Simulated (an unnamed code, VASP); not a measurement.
# SiC: VASP beside the unnamed code, part 2 of 2

One calculation is typed for both programs; each brings its own data sets. How far apart do they land? The cell is taken from a series of runs on this material, whose earlier steps may have relaxed, scaled, displaced or heated it; both programs get it as it stands.

VASP 6.6.1 and the unnamed code.

So far: The starting structure; VASP: relaxation of cell and atoms, PBE with D3(BJ).

## 3. The unnamed code: relaxation of cell and atoms, PBE with D3(BJ)

Level of this step: the unnamed code beside VASP: Kohn-Sham DFT, plane waves, PBE with D3(BJ) (unnamed code).

The unnamed code runs on its default PAW (the set named soft_2) files.

The same cell, functional, mesh and smearing now go to the unnamed code, which takes its cutoff from its data sets.

The input, input.yaml:

```yaml
crystal:
  lattice:
    - [3.079, 0.0, 0.0]
    - [-1.5395, 2.6664922183, 0.0]
    - [0.0, 0.0, 20.146]
  atoms:
    - { symbol: Si, position: [0.3333333333, 0.6666666667, 0.25] }
    - { symbol: Si, position: [0.6666666667, 0.3333333333, 0.75] }
    - { symbol: Si, position: [0.3333333333, 0.6666666667, 0.625] }
    - { symbol: Si, position: [0.6666666667, 0.3333333333, 0.125] }
    - { symbol: Si, position: [0.0, 0.0, 0.0] }
    - { symbol: Si, position: [0.0, 0.0, 0.5] }
    - { symbol: Si, position: [0.3333333333, 0.6666666667, 0.875] }
    - { symbol: Si, position: [0.6666666667, 0.3333333333, 0.375] }
    - { symbol: C, position: [0.3333333333, 0.6666666667, 0.969] }
    - { symbol: C, position: [0.6666666667, 0.3333333333, 0.469] }
    - { symbol: C, position: [0.0, 0.0, 0.094] }
    - { symbol: C, position: [0.0, 0.0, 0.594] }
    - { symbol: C, position: [0.3333333333, 0.6666666667, 0.344] }
    - { symbol: C, position: [0.6666666667, 0.3333333333, 0.844] }
    - { symbol: C, position: [0.3333333333, 0.6666666667, 0.719] }
    - { symbol: C, position: [0.6666666667, 0.3333333333, 0.219] }
kpoints:
  mp_grid: { grid: [9, 9, 2] }
hamiltonian:
  xc: pbe
  dispersion: d3bj
scf:
  occupations: { method: gaussian, width: 0.02 }
output:
  forces: true
  stress: true
  eigenvalues: true
relax:
  adjacent_minimum: "off"
  f_tol: 0.005
  max_steps: 60
  cell: { stress_tol: 0.03 }
```

Run with:

```bash
$ dft run input.yaml --threads 8 --pin off --max-ram 32768MiB --backend cpu --events-out ev --progress --plain --runs-dir out
```

Numbers of over 12 decimals in the logs are rounded to 6 here.

What it wrote:

```text
Engine: dft, aarch64-unknown-linux-gnu
Pseudopotentials: kind: paw
Pseudopotential: Si, paw, valence charge 4, recommended cutoff 420 eV (normal), Si.paw
Pseudopotential: C, paw, valence charge 4, recommended cutoff 420 eV (normal), C.paw
Functional definition: PBE
  parameter kappa = 0.804
  parameter beta = 0.066725
  exchange = pbe_x(kappa = kappa, mu = beta*pi^2/3)
  correlation = pbe_c(beta = beta)
Crystal: 16 atoms, lattice volume = 165.401 Å³
Basis set: ecut = 420 eV, 3211 PW (Γ), exchange–correlation on 48×48×270 points (8 copies of the dense FFT grid, shifted against one another)
Bands: 48, of which v1, the nominal top of the filled ones, is band 32 counted from 1 (31 counted from 0)
Symmetry: 12 space group operations
Space group: P63mc (ITA 186), of the structure as read, at distance tolerance 5.5e-5 Å
k-points: 24 of 162
Non-local potential: Si, projectors of the file, l = 0: 2, l = 1: 2, l = 2: 2
Non-local potential: C, projectors of the file, l = 0: 2, l = 1: 2, l = 2: 1
PAW form: soft (Blöchl's): semilocal exchange-correlation on the pseudo side does not see the compensation charge
PAW one-centre angular grid: Si, 110 points (default); XC on 64 Gauss nodes
PAW one-centre angular grid: C, 110 points (default); XC on 64 Gauss nodes
Initial density: superposition of atomic densities (neutral atoms: chi_scale 0, normalization atom), corrected by the library's trained network
Initial wavefunctions: pseudopotential atomic-orbital guess
Functional: x = pbe(κ = 0.804, μ = 0.219515), c = pbe(β = 0.066725)
SCF iter   1: F=—  HF=-7102.080655 eV  |F-HF|=—  |Δ(HF+E_count)|=         —  Δρ=2.55e-3  dr2=1.17e-2  ethr=1.77e-3  ⟨swp⟩=6.9  Hψ=5622  notcnv=0  defer=59
preconditioner: auto → none  [insulator: Δε(μ)=1.862 eV  Ē_g=11.955 eV  σ=0.020 eV  W_gap=1.00  n_scr=14 (ndim 8)  ℏωp=23.1 eV  f_vac=0.000  D(μ)=0.00/eV (n_scr^D=0)  ε∞_Penn≈4.7]
SCF iter   2: F=—  HF=-7102.079947 eV  |F-HF|=—  |Δ(HF+E_count)|=   7.09e-4  Δρ=6.92e-4  dr2=3.42e-4  ethr=1.82e-5  ⟨swp⟩=2.2  Hψ=2152  notcnv=0  defer=264
SCF iter   3: F=—  HF=-7102.080349 eV  |F-HF|=—  |Δ(HF+E_count)|=   4.03e-4  Δρ=2.86e-4  dr2=5.12e-5  ethr=5.34e-7  ⟨swp⟩=2.6  Hψ=1729  notcnv=0  defer=264
SCF iter   4: F=—  HF=-7102.080457 eV  |F-HF|=—  |Δ(HF+E_count)|=   1.08e-4  Δρ=4.35e-5  dr2=6.13e-6  ethr=8.00e-8  ⟨swp⟩=2.0  Hψ=1652  notcnv=0  defer=264
SCF iter   5: F=—  HF=-7102.080458 eV  |F-HF|=—  |Δ(HF+E_count)|=   4.59e-7  Δρ=1.30e-5  dr2=2.67e-7  ethr=9.58e-9  ⟨swp⟩=2.0  Hψ=1464  notcnv=0  defer=264
SCF iter   6: F=-7102.080458 eV  HF=-7102.080458 eV  |F-HF|=1.20e-8  |Δ(HF+E_count)|=   2.73e-7  Δρ=3.61e-6  dr2=2.21e-8  ethr=1.56e-10  ⟨swp⟩=12.5  Hψ=6047  notcnv=0
SCF 1 converged in 6 iterations: F = -7102.080458 eV  dr2 = 2.21e-8
  greatest PAW one-centre occupation: 0.646 electrons in one spin orbital (limit 2), on the C atom at site 12 (counted from 0), in its partial waves of l = 0
relax step   1: F+E_penalty+E_count = -7102.08045817 eV  Δ(F+E_penalty+E_count) = +0.000e0 eV  max|allowed force component| = 1.577e-1 eV/Å  Δτ_max = 0.0000 Å  P = -1.267 GPa  Ω = 165.401 Å³  (6 SCF iters, dr2 threshold 1.00e-7 eV, accepted)
[...]
relax step   5: F+E_penalty+E_count = -7102.08788235 eV  Δ(F+E_penalty+E_count) = +2.683e-5 eV  max|allowed force component| = 4.312e-5 eV/Å  Δτ_max = 0.0001 Å  P = +0.000 GPa  Ω = 164.458 Å³  energy of the carried Pulay correction = +1.701e-3 eV  (6 SCF iters, dr2 threshold 7.76e-9 eV, accepted)
[...]
relax step   6: F+E_penalty+E_count = -7102.08631735 eV  Δ(F+E_penalty+E_count) = +1.565e-3 eV  max|allowed force component| = 4.260e-5 eV/Å  Δτ_max = 0.0000 Å  P = -0.017 GPa  Ω = 164.458 Å³  stress off target by 1.96e-2 GPa  SCF on the basis re-selected at this cell (its energy is not comparable with the rows above)  (8 SCF iters)
basis re-selected at this cell: Δ(F+E_penalty+E_count) = +1.565e-3 eV, ΔP = -0.018 GPa vs the last step (what re-selecting the basis moved, of the pressure what is left beyond the Pulay correction that the steps carried, after the strain that the cell walked since its last selection, with what the two solves' SCF thresholds leave and, on support functions, any second-order correction that the steps lacked; it is no m [...]
SCF converged after 8 iterations
Free energy (F): -7102.086317 eV
Harris-Foulkes:  -7102.086317 eV  (|F-HF|=1.82e-12)
Internal energy: -7102.086317 eV  (E = F + TS)
E sigma→0 (E₀):  -7102.086317 eV
Fermi energy:    10.538094 eV
--- Per-component energies (eV) ---
  E_band       = 233.703300
  E_kinetic    = 1088.627203
  E_local      = -833.670021  (includes V_loc(G=0)·N_el)
  E_nonlocal   = 415.408961
  E_hartree    = 256.765948
  E_xc         = -845.012798
  E_vxc        = -876.248323  (∫ρ·V_xc dr)
  E_paw        = -4896.951266  (= ΣΔE_a)
  E_vpaw       = -73.946530  (= ΣTr[D̂ρ^β])
  E_aug_tail   = 0.000113  (compensation charges beyond the density's cutoff)
  E_ewald      = -2282.406008
  E_disp       = -4.848449  (pairwise vdW)
  E_smearing   = -0.000000  (= −TS)
  E_closure    = 0.000000  (closes the sum)
  Σ components = -7102.086317   (vs F -7102.086317, Δ=0.00e0)
--- Forces (eV/Å), atoms counted from 1 ---
  atom   1  Si     0.00000000    -0.00000000     0.00000808
  atom   2  Si     0.00000000     0.00000000     0.00000808
  atom   3  Si     0.00000000     0.00000000     0.00003584
  atom   4  Si     0.00000000    -0.00000000     0.00003584
  atom   5  Si    -0.00000000    -0.00000000     0.00001580
  atom   6  Si     0.00000000     0.00000000     0.00001580
  atom   7  Si     0.00000000    -0.00000000    -0.00000693
  atom   8  Si     0.00000000     0.00000000    -0.00000693
  atom   9  C      0.00000000     0.00000000    -0.00004258
  atom  10  C      0.00000000    -0.00000000    -0.00004258
  atom  11  C     -0.00000000     0.00000000    -0.00000481
  atom  12  C      0.00000000    -0.00000000    -0.00000481
  atom  13  C      0.00000000    -0.00000000     0.00002025
  atom  14  C     -0.00000000     0.00000000     0.00002025
  atom  15  C      0.00000000    -0.00000000    -0.00002551
  atom  16  C      0.00000000     0.00000000    -0.00002551
  max |Σ_I F_I| component: 2.51e-7 eV/Å
--- Stress (GPa, compression-positive) ---
       -0.016221       0.000000       0.000000
       -0.000000      -0.016221       0.000000
        0.000000       0.000000      -0.019624
  P = ⅓ Tr σ = -0.0174 GPa (-0.174 kbar)
--- Band table (eV; the first three rows and the last of 24) ---
  k-point 0: bands = [... 28 lower, 9.4214, 9.5697, 9.5975, 9.5975, 14.8617, 14.9239, 15.2565, 15.5160, ... 12 higher]
  k-point 1: bands = [... 28 lower, 9.5431, 9.5431, 9.5431, 9.5431, 14.8884, 14.8884, 15.3616, 15.3616, ... 12 higher]
  k-point 2: bands = [... 28 lower, 9.2257, 9.2696, 9.4410, 9.5084, 15.0369, 15.1833, 15.2938, 15.6791, ... 12 higher]
  k-point 23: bands = [... 28 lower, 6.9745, 6.9745, 7.5827, 7.5827, 13.1846, 13.1846, 13.5513, 13.5513, ... 12 higher]
--- Relaxed structure (5 steps of the walk, 5 accepted, 1 SCFs on fresh bases) ---
  F+E_penalty+E_count = -7102.08631735 eV   max|allowed force component| = 4.260e-5 eV/Å   (the final SCF, on the basis selected at the relaxed cell)
  cell:  # Å, volume = 164.4576 Å³
    - [3.073671, 1.972106892052124e-19, 0]
    - [-1.536836, 2.661877, 0]
    - [0, 0, 20.100578]
  atoms:
    - { symbol: Si, position: [0.333333, 0.666667, 0.250113] }
    - { symbol: Si, position: [0.666667, 0.333333, 0.750113] }
    - { symbol: Si, position: [0.333333, 0.666667, 0.624994] }
    - { symbol: Si, position: [0.666667, 0.333333, 0.124994] }
    - { symbol: Si, position: [0, 0, 9.156128005229319e-5] }
    - { symbol: Si, position: [0, 0, 0.500092] }
    - { symbol: Si, position: [0.333333, 0.666667, 0.875178] }
    - { symbol: Si, position: [0.666667, 0.333333, 0.375178] }
    - { symbol: C, position: [0.333333, 0.666667, 0.968915] }
    - { symbol: C, position: [0.666667, 0.333333, 0.468915] }
    - { symbol: C, position: [0, 0, 0.093859] }
    - { symbol: C, position: [0, 0, 0.593859] }
    - { symbol: C, position: [0.333333, 0.666667, 0.344113] }
    - { symbol: C, position: [0.666667, 0.333333, 0.844113] }
    - { symbol: C, position: [0.333333, 0.666667, 0.718736] }
    - { symbol: C, position: [0.666667, 0.333333, 0.218736] }
```

It took 19 s on 8 threads of Arm Neoverse V1, shared host; peak memory 0.7 GiB.

## 4. Side by side

Known differences besides the potentials themselves: the cutoff is 420 eV in the unnamed code and 600 eV in VASP; the unnamed code adds a Pulay correction to the stress that steers its cell, VASP none. Total energies have different zeros and are not compared.

The two programs side by side:

| quantity | unnamed code | VASP | difference |
| --- | --- | --- | --- |
| volume (Å³) | 164.46 | 164.29 | +0.10 % |
| edge a after relaxation, in the typed setting (Å) | 3.074 | 3.073 | +0.04 % |
| edge c after relaxation, in the typed setting (Å) | 20.101 | 20.094 | +0.03 % |

## 5. The unnamed code: relaxation of cell and atoms, BLYP with D3(BJ)

The relaxed volume is the usual yardstick between codes: in a stiff, nearly cubic crystal its relative difference is about their pressure difference at one cell divided by the bulk modulus.

The cell is taken from a series of runs on this material, whose earlier steps may have relaxed, scaled, displaced or heated it; both programs get it as it stands.

input.yaml: that of step 3 with these lines changed.

```diff
@@ -25,3 +25,3 @@
 hamiltonian:
-  xc: pbe
+  xc: blyp
   dispersion: d3bj
@@ -33,2 +33,6 @@
   eigenvalues: true
+  write_density: true
+  write_potential: true
+  elf: true
+  volumetric_format: npy
 relax:
```

What it wrote:

```text
[...]
Crystal: 16 atoms, lattice volume = 165.401 Å³
Basis set: ecut = 420 eV, 3211 PW (Γ), exchange–correlation on 48×48×270 points (8 copies of the dense FFT grid, shifted against one another)
Bands: 48, of which v1, the nominal top of the filled ones, is band 32 counted from 1 (31 counted from 0)
Symmetry: 12 space group operations
[...]
k-points: 24 of 162
[...]
- { symbol: C, position: [0.333333, 0.666667, 0.968929] }
    - { symbol: C, position: [0.666667, 0.333333, 0.468929] }
    - { symbol: C, position: [0, 0, 0.093851] }
    - { symbol: C, position: [0, 0, 0.593851] }
    - { symbol: C, position: [0.333333, 0.666667, 0.344113] }
    - { symbol: C, position: [0.666667, 0.333333, 0.844113] }
    - { symbol: C, position: [0.333333, 0.666667, 0.718704] }
    - { symbol: C, position: [0.666667, 0.333333, 0.218704] }
[key lines of the parts left out:]
SCF converged after 7 iterations
Free energy (F): -7142.505226 eV
Fermi energy:    11.136126 eV
P = ⅓ Tr σ = -0.0007 GPa (-0.007 kbar)
```

Wall time 24 s (8 threads of Arm Neoverse V1, shared host); peak memory 0.72 GiB.

## 6. VASP: relaxation of cell and atoms, BLYP with D3(BJ)

The same cell, functional (in two slightly different forms), mesh and smearing now go to VASP, with its own data sets.

The input, INCAR:

```
SYSTEM = SiC
PREC = Accurate
ENCUT = 600
EDIFF = 1E-07
NELM = 120
ISMEAR = 0
SIGMA = 0.02
LREAL = .FALSE.
ALGO = Normal
GGA = B5
ALDAX = 1
AGGAX = 1
AGGAC = 1
ALDAC = 0
IVDW = 12
VDW_S6 = 1
VDW_S8 = 2.6996
VDW_A1 = 0.4298
VDW_A2 = 4.2359
NBANDS = 48
LORBIT = 11
LWAVE = .FALSE.
LCHARG = .FALSE.
ISIF = 3
IBRION = 2
NSW = 80
EDIFFG = -0.005
LASPH = .TRUE.
GGA_COMPAT = .FALSE.
NELMIN = 4
EFERMI = MIDGAP
KPAR = 4
```

The input, POSCAR:

```
SiC
1.0
    3.0790000000      0.0000000000      0.0000000000
   -1.5395000000      2.6664920000      0.0000000000
    0.0000000000      0.0000000000     20.1460000000
Si C
8 8
Direct
    0.3333331459      0.6666666668      0.2500000000
    0.6666664793      0.3333333334      0.7500000000
    0.3333331459      0.6666666668      0.6250000000
    0.6666664793      0.3333333334      0.1250000000
    0.9999998126      0.0000000001      0.0000000000
    0.9999998126      0.0000000001      0.5000000000
    0.3333331459      0.6666666668      0.8750000000
    0.6666664793      0.3333333334      0.3750000000
    0.3333331459      0.6666666668      0.9690000000
    0.6666664793      0.3333333334      0.4690000000
    0.9999998126      0.0000000001      0.0940000000
    0.9999998126      0.0000000001      0.5940000000
    0.3333331459      0.6666666668      0.3440000000
    0.6666664793      0.3333333334      0.8440000000
    0.3333331459      0.6666666668      0.7190000000
    0.6666664793      0.3333333334      0.2190000000
```

The input, KPOINTS:

```
Automatic mesh
0
Gamma
9 9 2
0 0 0
```

PAW data sets: Si and C (PBE family, release 64).

Run with:

```bash
$ mpirun -np 4 vasp_std
```

What it wrote:

```text
[banner, memory and clock lines left out]
running    4 mpi-ranks, on    1 nodes
[...]
|                                                                             |
|               ----> ADVICE to this user running VASP <----                  |
|                                                                             |
|     You enforced a specific xc type in the INCAR file but a different       |
|     [... a line on the potential file left out ...]
|     I HOPE YOU KNOW WHAT YOU ARE DOING!                                     |
|                                                                             |

 LDA part: xc-table for (Slater(with rela. corr.)+VWN5), standard interpolation
 POSCAR, INCAR and KPOINTS ok, starting setup
[...]
entering main loop
       N       E                     dE             d eps       ncg     rms          rms(c)
DAV:   1     0.206751188141E+03    0.20675E+03   -0.31685E+04  2304   0.134E+03
DAV:   2    -0.107109754281E+03   -0.31386E+03   -0.29462E+03  2984   0.229E+02
DAV:   3    -0.126281131420E+03   -0.19171E+02   -0.19029E+02  2976   0.526E+01
DAV:   4    -0.126612745415E+03   -0.33161E+00   -0.33063E+00  2952   0.784E+00
[...]
DAV:  15    -0.109162155355E+03   -0.28116E-06   -0.27011E-07  2016   0.210E-03    0.220E-03
DAV:  16    -0.109162155740E+03   -0.38520E-06   -0.16617E-07  1800   0.150E-03    0.875E-04
DAV:  17    -0.109162155699E+03    0.40987E-07   -0.23625E-08  1720   0.734E-04
   1 F= -.11948917E+03 E0= -.11948917E+03  d E =-.119489E+03
[... from here on, the cycles between the ionic steps are left out ...]
   2 F= -.11948955E+03 E0= -.11948955E+03  d E =-.386021E-03
   3 F= -.11949696E+03 E0= -.11949696E+03  d E =-.779640E-02
   4 F= -.11949718E+03 E0= -.11949718E+03  d E =-.219483E-03
   5 F= -.11949719E+03 E0= -.11949719E+03  d E =-.220521E-03
   6 F= -.11949724E+03 E0= -.11949724E+03  d E =-.577536E-04
   7 F= -.11949724E+03 E0= -.11949724E+03  d E =-.586086E-04
   8 F= -.11949725E+03 E0= -.11949725E+03  d E =-.957115E-05
 trial-energy change:   -0.000010  1 .order   -0.000009   -0.000023    0.000004
 step:   0.7420(harm=  0.7420)  dis= 0.00035  next Energy=  -119.497254 (dE=-0.967E-05)
 reached required accuracy - stopping structural energy minimisation
```

Parts of OUTCAR (step 6):

```text
 Edisp (eV)  -10.40250

 Edisp (eV)  -10.40324

  Total       0.00139     0.00139     0.00155     0.00000     0.00000     0.00000
  in kB       0.01356     0.01356     0.01512     0.00000     0.00000     0.00000
  external pressure =        0.01 kB  Pullay stress =        0.00 kB

 POSITION                                       TOTAL-FORCE (eV/Angst)
 -----------------------------------------------------------------------------------
     -0.00000      1.77347      5.02510        -0.000000     -0.000000     -0.000118
      1.53587      0.88674     15.07161        -0.000000      0.000000     -0.000118
     -0.00000      1.77347     12.55791        -0.000000      0.000000      0.002104
      1.53587      0.88674      2.51140        -0.000000     -0.000000      0.002104
      3.07174      0.00000      0.00213        -0.000000     -0.000000      0.000180
      3.07174      0.00000     10.04864        -0.000000     -0.000000      0.000180
     -0.00000      1.77347     17.58577        -0.000000     -0.000000     -0.001888
      1.53587      0.88674      7.53926        -0.000000      0.000000     -0.001888
     -0.00000      1.77347     19.46879         0.000000     -0.000000     -0.000592
      1.53587      0.88674      9.42228        -0.000000     -0.000000     -0.000592
      3.07174      0.00000      1.88571        -0.000000     -0.000000      0.000257
      3.07174      0.00000     11.93222         0.000000      0.000000      0.000257
     -0.00000      1.77347      6.91422         0.000000     -0.000000      0.002535
      1.53587      0.88674     16.96073        -0.000000     -0.000000      0.002535
     -0.00000      1.77347     14.44093        -0.000000      0.000000     -0.002478
      1.53587      0.88674      4.39442         0.000000     -0.000000     -0.002478
 -----------------------------------------------------------------------------------
    total drift:                                0.001467     -0.000026      0.001088

  FREE ENERGIE OF THE ION-ELECTRON SYSTEM (eV)
  ---------------------------------------------------
  free  energy   TOTEN  =      -119.4972534162 eV

  energy  without entropy=     -119.4972534162  energy(sigma->0) =     -119.49725342

[... 2 parts as in an earlier step ...]

[... 2 further parts left out ...]
[key lines of the parts left out:]
E-fermi :   9.7484
```

## 7. Side by side

What differs besides the data sets and the points named for the pairs above, as far as they apply: the unnamed code makes its cores anew for this functional, VASP keeps those of its PBE data sets; VASP's log shows a relativistic correction to its local exchange, the unnamed code's none. Total energies have different zeros and are not compared.

Both answers:

| quantity | unnamed code | VASP | difference |
| --- | --- | --- | --- |
| volume (Å³) | 163.83 | 164.19 | -0.22 % |
| edge a after relaxation, in the typed setting (Å) | 3.070 | 3.072 | -0.07 % |
| edge c after relaxation, in the typed setting (Å) | 20.078 | 20.093 | -0.07 % |

## 8. Summary of results

```yaml
difference_in_volume_relaxation_of_cell_and_atoms_pbe_with_d3_bj: 0.10 %
difference_in_volume_relaxation_of_cell_and_atoms_blyp_with_d3_bj: -0.22 %
```

What this shows: The difference in volume is -0.22 % (relaxation of cell and atoms, BLYP with D3(BJ)), within the 1.2 % picked in this series as the mark of a large difference, as far as the stopping tolerances let one tell. 2 further pairs of this series are not shown here. Such differences can come from data sets, numerical settings and the points named under the comparisons, not from the functional's error against experiment.

[Lines on the potential files, build, host, timing and source positions are cut from VASP's logs without a mark.]

[Logs are printed without paths, hosts, clocks, repeated set-up lines and the standing remarks that a program may print on its own settings, such as how far it seeks lower states.]

[Hosts, paths, dates, database ids (printed as entryN), source tags and the programs' standing remarks are cut or masked in the printed files.]

[VASP runs that did not converge can be left out without a line of their own.]
